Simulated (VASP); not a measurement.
# Find the fault: Ge, energy difference of two geometries

Ge, P6_3/mmc (no. 194), 4 atoms in the cell. r2SCAN, energy difference of two geometries; PAW potentials Ge_d (PBE set).

VASP stops with «ERROR FEXCP: supplied Exchange-correletion table is too small, maximal index : 5013».

The input:

INCAR:
```
ALGO = Normal
AMIX = 2.0
BMIX = 1E-4
EDIFF = 1E-6
EFERMI = MIDGAP
ENCUT = 400
GGA_COMPAT = F
IMIX = 1
ISIF = 2
ISMEAR = 0
KPAR = 4
LASPH = T
LCHARG = F
LMIXTAU = T
LREAL = F
LWAVE = F
METAGGA = R2SCAN
NELM = 65
PREC = Accurate
SIGMA = 0.03
```

KPOINTS:
```
Automatic mesh
0
Gamma
  7 7 4
  0 0 0
```

POSCAR:
```
Ge
1.0
    3.9975858431      0.0000000000      0.0000000000
   -1.9987929216      3.4620108940      0.0000000000
    0.0000000000      0.0000000000      6.5993779500
Ge
4
Direct
    0.3333333333      0.6666666667      0.9370987500
    0.6666666667      0.3333333333      0.4370987500
    0.3333333333      0.6666666667      0.5629012500
    0.6666666667      0.3333333333      0.0629012500
```

Commands:
```
cat potpaw_PBE.64/Ge_d/POTCAR > POTCAR
mpirun -np 4 vasp_std > vasp.out
```

## Answer

Cause: mixing far too strong.

Changes that mend it:
```
- IMIX = 1
- AMIX = 2.0
- BMIX = 0.0001
```

The faulty run was also given a lower NELM, to keep it short.

Run times: 3 timed runs behind this (inputs of 4 atoms; 1 unconverged or failed) lasted 33 s to 2.1 h of wall time each, on 4 MPI ranks of Intel Xeon 6975P-C (Granite Rapids). Of these: r2SCAN relaxation, 2.1 h. The hosts were shared with other jobs.
